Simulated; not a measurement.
Property card for MgScAlO4

The calculation used DFT PBE, scalar-relativistic, plane waves, PAW.

Cutoff 420 eV; k points 12×12×12 on the computed 7-atom cell (Γ-centred); Gaussian smearing, width 0.02 eV; no spin polarisation.

The structure is relaxed at this level of theory with its symmetry kept. Whether it is the stable form of this composition wasn't checked.

```cif
data_structure
_symmetry_space_group_name_H-M 'P 1'
_symmetry_Int_Tables_number 1
_cell_length_a 8.5671
_cell_length_b 8.5671
_cell_length_c 8.5671
_cell_angle_alpha 21.985
_cell_angle_beta 21.985
_cell_angle_gamma 21.985
_cell_volume 77.25
loop_
_atom_site_label
_atom_site_type_symbol
_atom_site_fract_x
_atom_site_fract_y
_atom_site_fract_z
_atom_site_occupancy
Mg1 Mg 0.78278 0.78278 0.78278 1
Sc1 Sc 0.99542 0.99542 0.99542 1
Al1 Al 0.21329 0.21329 0.21329 1
O1 O 0.87924 0.87924 0.87924 1
O2 O 0.13811 0.13811 0.13811 1
O3 O 0.70306 0.70306 0.70306 1
O4 O 0.28779 0.28779 0.28779 1
```

Question: Formation energy from the elements' standard states (uncorrected)?

Answer: -3.078 eV/atom.

Question: Kohn–Sham band gap?

Answer: 4.23 eV.

Question: Löwdin character of the top 1 eV of the valence band?

Answer: O 2p 95 %.

Question: Löwdin character of the lowest 1 eV of the conduction band?

Answer: Sc 3d 82 %, O 2p 8 %.

Question: Bader charges (e)?

Answer: Mg (1 in the cell) 1.71, Sc (1 in the cell) 2.05, Al (1 in the cell) 2.53, O (1 in the cell) -1.70, O (1 in the cell) -1.69, O (1 in the cell) -1.44, O (1 in the cell) -1.46.

Cost: 1 run of about 4.7 core-minutes, on Arm Neoverse V1 (shared hosts).